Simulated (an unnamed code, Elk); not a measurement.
**unnamed-code LAPW against Elk on BaO**

```xyz
2
Lattice="0.0000 2.7500 2.7500 2.7500 0.0000 2.7500 2.7500 2.7500 0.0000" Properties=species:S:1:pos:R:3 pbc="T T T"
Ba    0.0000    0.0000    0.0000
O     2.7500    2.7500    2.7500
```

Atoms are numbered in the order listed.

The cell is COD entry 5910030, as deposited and not checked against the literature; nothing was relaxed. It differs from other determinations.

Spin–orbit coupling is left out, though it moves levels of the heavy atoms by tenths of an eV or more.

All numbers are computed: DFT, PBE, all-electron LAPW, scalar-relativistic (unnamed code); DFT, PBE, all-electron APW+lo, Dirac cores, scalar-relativistic bands (Elk 11.2.3 with local patches).

For LAPW: a Γ-centred 8×8×8 k mesh, Fermi–Dirac smearing of 0.02 eV, basis error target 0.5 meV/atom, no spin polarisation. Elk uses a Γ-centred 8×8×8 k mesh, Fermi–Dirac smearing of 0.0272 eV, R·Kmax = 8 on the mean sphere radius, lmax = 10; local orbitals for empty d or f shells were added to the species files.

Levels are in eV from the valence-band top of each run, named by the unnamed code's filling and matched by band index.

**Question.** Give the gap or its absence and band levels at some symmetry points as each program finds them.

**Answer.** Gap: 1.97 eV, direct at X (0.5, 0, 0.5).
```tsv
quantity	unnamed code	Elk	difference
band gap (eV)	1.968	1.990	+0.022
third level below zero at X (0.500, 0.000, 0.500)	-0.257	-0.261	-0.004
lowest empty level at X (0.500, 0.000, 0.500)	1.968	1.990	+0.022
third level below zero at U (0.625, 0.250, 0.625)	-1.005	-1.002	+0.003
highest filled level at U (0.625, 0.250, 0.625)	-0.159	-0.155	+0.004
lowest empty level at U (0.625, 0.250, 0.625)	3.373	3.395	+0.022
third level below zero at L (0.500, 0.500, 0.500)	-2.061	-2.061	0.000
highest filled level at L (0.500, 0.500, 0.500)	-1.572	-1.569	+0.003
lowest empty level at L (0.500, 0.500, 0.500)	4.983	5.002	+0.019
```

**Question.** How closely do the listed levels (all under 8 eV) agree, and where least?

**Answer.** On average within 9 meV; the largest difference is 22 meV, for the lowest empty level at U (0.625, 0.250, 0.625). Mesh, smearing or basis can differ between the runs, so the differences give a measure of numerical error and don't rank the programs.

Wall-clock with 2 atoms in the input: unnamed code, 20 s on one thread of Intel Xeon Platinum 8488C (Sapphire Rapids). Time covers all that its run computed. The hosts were shared with other jobs. The unnamed code was a development build.
